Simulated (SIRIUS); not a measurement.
# LiBr under changes of volume

One of the cells (20.812 Å³/atom); the others are scaled copies at fixed shape and fractional positions:

```
Br Li
1.0
     0.00000    2.75065    2.75065
     2.75065    0.00000    2.75065
     2.75065    2.75065    0.00000
Br Li
1 1
Direct
  0.50000 0.50000 0.50000
  0.00000 0.00000 0.00000
```

```yaml
Program: SIRIUS 7.12.0
Functional: PBEsol
Potentials_or_basis: all-electron FP-LAPW
Cutoff: 167 eV
Basis: apw+lo standard
k_mesh: 8 × 8 × 8
Occupations: fermi-dirac, width 0.05 eV
Spin: no spin polarisation
```

| volume (Å³/atom) | energy over the lowest point (meV/atom) | gap on the mesh (eV) |
| --- | --- | --- |
| 19.563 | 0.04 | 5.04 |
| 19.979 | 0.00 | 4.95 |
| 20.395 | 1.44 | 4.85 |
| 20.812 | 4.24 | 4.77 |
| 21.228 | 8.22 | 4.68 |
| 21.644 | 13.20 | 4.61 |
| 22.060 | ? | ? |

Problem. What does the run at 22.060 Å³/atom give?

Solution. Energy over the lowest point 19.21 meV/atom; gap on the mesh 4.53 eV.

Worked out: A Birch-Murnaghan fit of order 3 (a polynomial in V^(-2/3)) to the other rows has its minimum at 19.78 Å³/atom with B0 = V·E''(V) = 29 GPa and B' = 5.0. It gives 19.10 meV/atom at 22.060 Å³/atom, against the run's 19.21. A straight line through the other rows of the gap, of slope -4.3 eV per unit of ln V (its deformation potential), extrapolates to 4.52 eV, against the run's 4.53.

Energies are extrapolated to zero smearing.

Spin-orbit coupling on Br is left out.

Timing: 7 timed runs behind this (PBEsol equation of state; inputs of 2 atoms) needed 32 to 35 s of wall time each (median 34 s), on one thread of Arm Neoverse V2. The hosts were shared with other jobs.
